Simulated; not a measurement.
# HfOs: compression at zero temperature

The task here is to estimate one member of a computed series from the others.

Method: DFT PBEsol, scalar-relativistic, plane waves, PAW.

1 further run of the same task is left out (set aside as unsound or not needed).

## The starting structure

Symmetry: Pm-3m, No. 221, cubic system. Conventional cell: a = 3.224 Å, b = 3.224 Å, c = 3.224 Å, α = 90.00°, β = 90.00°, γ = 90.00°. Around Hf (site symmetry m-3m) lie 8 Os at 2.79 Å. Os (site symmetry m-3m) is surrounded by 8 Hf at 2.79 Å.

As a file:

```cif
data_structure
_symmetry_space_group_name_H-M 'Pm-3m'
_symmetry_Int_Tables_number 221
_cell_length_a 3.2241
_cell_length_b 3.2241
_cell_length_c 3.2241
_cell_angle_alpha 90.000
_cell_angle_beta 90.000
_cell_angle_gamma 90.000
_cell_volume 33.52
loop_
_atom_site_label
_atom_site_type_symbol
_atom_site_symmetry_multiplicity
_atom_site_Wyckoff_symbol
_atom_site_fract_x
_atom_site_fract_y
_atom_site_fract_z
_atom_site_occupancy
Hf1 Hf 1 a 0.00000 0.00000 0.00000 1
Os1 Os 1 b 0.50000 0.50000 0.50000 1
```

It is the result of an earlier relaxation at this level (volume 16.76 Å³/atom; gap on the mesh: none (metal)).

The first run:

File input.yaml:

```yaml
crystal:
  lattice:
    - [3.2347877745, 0.0, 0.0]
    - [0.0, 3.2347877745, 0.0]
    - [0.0, 0.0, 3.2347877745]
  atoms:
    - { symbol: Hf, position: [0.0, 0.0, 0.0] }
    - { symbol: Os, position: [0.5, 0.5, 0.5] }
basis:
  ecutwfc: 420
kpoints:
  mp_grid: { grid: [14, 14, 14] }
hamiltonian:
  xc: pbesol
scf:
  occupations: { method: gaussian, width: 0.1 }
output:
  forces: true
  stress: true
  eigenvalues: true
  write_density: true
  write_potential: true
  elf: true
  volumetric_format: npy
relax:
  adjacent_minimum: "off"
  f_tol: 0.008
  max_steps: 50
  cell: { stress_tol: 0.08, p_target: -1.0 }
```

Command:

```bash
dft run input.yaml --threads 1 --pin off --max-ram 2560MiB --backend cpu --events-out ev --progress --plain --runs-dir out
```

Among the steps run: Relaxing at -1 GPa; 1 GPa; 4 GPa; 12 GPa; 25 GPa; Relaxing at 50 GPa; 90 GPa.

One of the session's tables, all rows but one given; the rest of the session is left out.

Lengths are those of the vectors of the cell that was run:

| P (GPa) | V (Å³/atom) | a (Å) | b (Å) | c (Å) | ΔH (eV/atom) |
| --- | --- | --- | --- | --- | --- |
| -1 | 16.83 | 3.229 | 3.229 | 3.229 | -0.105 |
| 0 | 16.76 | 3.224 | 3.224 | 3.224 | 0.000 |
| 1 | 16.69 | 3.220 | 3.220 | 3.220 | 0.104 |
| 4 | ? | ? | ? | ? | ? |
| 12 | 16.01 | 3.176 | 3.176 | 3.176 | 1.226 |
| 25 | 15.36 | 3.132 | 3.132 | 3.132 | 2.498 |
| 50 | 14.40 | 3.065 | 3.065 | 3.065 | 4.816 |
| 90 | 13.28 | 2.984 | 2.984 | 2.984 | 8.263 |

Estimate the missing values for P (GPa) = 4.

Worked estimate for «V (Å³/atom)». A straight line through the neighbours (1, 16.69) and (12, 16.01) gives 16.69 + (16.01 − 16.69) × (4 − 1) / (12 − 1) = 16.50; a parabola fitted to 4 rows on both sides gives 16.49.

**Answer.** V (Å³/atom): 16.49; a (Å): 3.207; b (Å): 3.207; c (Å): 3.207; ΔH (eV/atom): 0.415. In «V (Å³/atom)» the line misses by +0.01 and the parabola by 0.00.

ΔH is E + PV over the energy at zero pressure; a, b and c are the vectors of the computed cell. 

Run times: 8 timed runs behind this (inputs of 2 atoms) needed 10 to 36 s of wall time each (median 20 s), on one thread of Arm Neoverse V1 or Arm Neoverse V2. Of these: PBEsol cell relaxation, 36 s. The hosts were shared, so the times are rough. The program was a development build.
